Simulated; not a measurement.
Relax this structure to zero stress and force, keeping its symmetry:

```cif
data_structure
_symmetry_space_group_name_H-M 'P 1'
_symmetry_Int_Tables_number 1
_cell_length_a 8.1035
_cell_length_b 8.1035
_cell_length_c 8.1035
_cell_angle_alpha 145.774
_cell_angle_beta 145.774
_cell_angle_gamma 49.182
_cell_volume 167.58
loop_
_atom_site_label
_atom_site_type_symbol
_atom_site_fract_x
_atom_site_fract_y
_atom_site_fract_z
_atom_site_occupancy
Ba1 Ba 0.00000 0.00000 0.00000 1
Ba2 Ba 0.75000 0.25000 0.50000 1
Ge1 Ge 0.41678 0.41678 0.00000 1
Ge2 Ge 0.16678 0.66678 0.50000 1
Ge3 Ge 0.33322 0.83322 0.50000 1
Ge4 Ge 0.58322 0.58322 0.00000 1
```

These are results of an electronic-structure code, DFT r2SCAN, scalar-relativistic, plane waves, PAW, not measurements.

Settings: cutoff 500 eV, Γ-centred mesh 10×10×10 on the computed 6-atom cell, Gaussian smearing of 0.10 eV; no spin polarisation.

Problem. What does it relax to?

Solution. The volume increases by 0.28 Å³/atom to 28.21 Å³/atom, and the energy falls by 0.6 meV/atom. Final structure:
```yaml
crystal:
  lattice:
    - [-2.39803, 2.39803, 7.35918]
    - [2.39803, -2.39803, 7.35918]
    - [2.39803, 2.39803, -7.35918]
  atoms:
    - { symbol: Ba, position: [0.00000, 0.00000, 0.00000] }
    - { symbol: Ba, position: [0.75000, 0.25000, 0.50000] }
    - { symbol: Ge, position: [0.41696, 0.41696, 0.00000] }
    - { symbol: Ge, position: [0.16696, 0.66696, 0.50000] }
    - { symbol: Ge, position: [0.33304, 0.83304, 0.50000] }
    - { symbol: Ge, position: [0.58304, 0.58304, 0.00000] }
```

Cost: 1 run of about 7.7 core-minutes, on Arm Neoverse V1 (shared hosts).